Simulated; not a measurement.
KAs, space group Pmma, an equation of state with a fit

Computed with the Python package of the program (0.2.0).

Interactive session:
```pycon
>>> import warnings
>>> import dft as az
>>> import numpy as np
>>> from pymatgen.analysis.eos import EOS
>>> vectors0 = np.array([
...     [4.191554, 0.0, 0.0],
...     [0.0, 5.012182, 0.0],
...     [0.0, 0.0, 6.923481],
... ])
>>> sites = [
...     ('K', [0.75, 0.0, 0.760203]),
...     ('K', [0.25, 0.0, 0.239797]),
...     ('As', [0.25, 0.5, 0.892362]),
...     ('As', [0.75, 0.5, 0.107638]),
... ]
>>> def crystal_on(cell):
...     crystal = az.Crystal(lattice=az.Lattice.of(cell))
...     for symbol, position in sites:
...         crystal = crystal.atom(symbol, position)
...     return crystal
...
>>> warnings.simplefilter('ignore', az.DeckWarning)
>>> # scale the volume, keep shape and fractions
>>> volumes, energies = [], []
>>> for scale in np.linspace(0.88, 1.12, 7):
...     cell = vectors0 * scale ** (1 / 3)
...     base = crystal_on(cell).calculation()
...     base = base.functional(az.Functional.PBESOL)
...     base = base.pseudopotentials('paw').basis(19 * az.Ha)
...     base = base.occupations('fermi_dirac', width=50 * az.meV)
...     base = base.kpoints(6, 4, 4)
...     report = base.run(threads=1, pin='off').report
...     volumes.append(abs(np.linalg.det(cell)) / len(sites))
...     energies.append(report['free_energy_ev'] / len(sites))
...     print(f'V = {volumes[-1]:8.4f} A^3/atom  F = {energies[-1]:.5f} eV/atom')
...
V =  31.9999 A^3/atom  F = -3164.84008 eV/atom
V =  33.4545 A^3/atom  F = -3164.85106 eV/atom
V =  34.9090 A^3/atom  F = -3164.85137 eV/atom
V =  36.3636 A^3/atom  F = -3164.84322 eV/atom
V =  37.8181 A^3/atom  F = -3164.82837 eV/atom
V =  39.2726 A^3/atom  F = -3164.80818 eV/atom
V =  40.7272 A^3/atom  F = -3164.78372 eV/atom
>>> for form in ['pourier_tarantola', 'murnaghan']:
...     fit = EOS(eos_name=form).fit(volumes, energies)
...     print(f'{form:18s} V0 {fit.v0:8.4f} A^3/atom  B0 {fit.b0_GPa:7.1f} GPa  B1 {fit.b1:5.2f}')
...
pourier_tarantola  V0  34.2235 A^3/atom  B0    24.3 GPa  B1  4.18
murnaghan          V0  34.2093 A^3/atom  B0    24.4 GPa  B1  4.68
```

A third-order Birch-Murnaghan fit through the 7 points (the script's own form differs a little) has its minimum at 34.22 Å³ an atom, 5.9 % below the typed cell, with a bulk modulus of 24 GPa and dB/dP = 4.4. From that minimum the energy rises by 12.3 meV an atom on the compressed side and 68.7 meV on the expanded side.

Reading the output:
- Total energies depend on the potentials; only differences at equal settings carry meaning.
- Shape and fractional positions are held along the curve, so the bulk modulus is an upper value where they are free to relax, by a factor of two or more in layered or hydrogen-bonded cells.
- The mesh is modest for a metal, so energies can be off by several to tens of meV an atom and pressures by half a GPa or more; differences at equal mesh fare better.
- This cell is a computed structure, which may not be the phase found in nature.
- Finished in 57 s on 1 thread of Arm Neoverse V1, with other jobs on the host, peak memory 0.64 GiB.
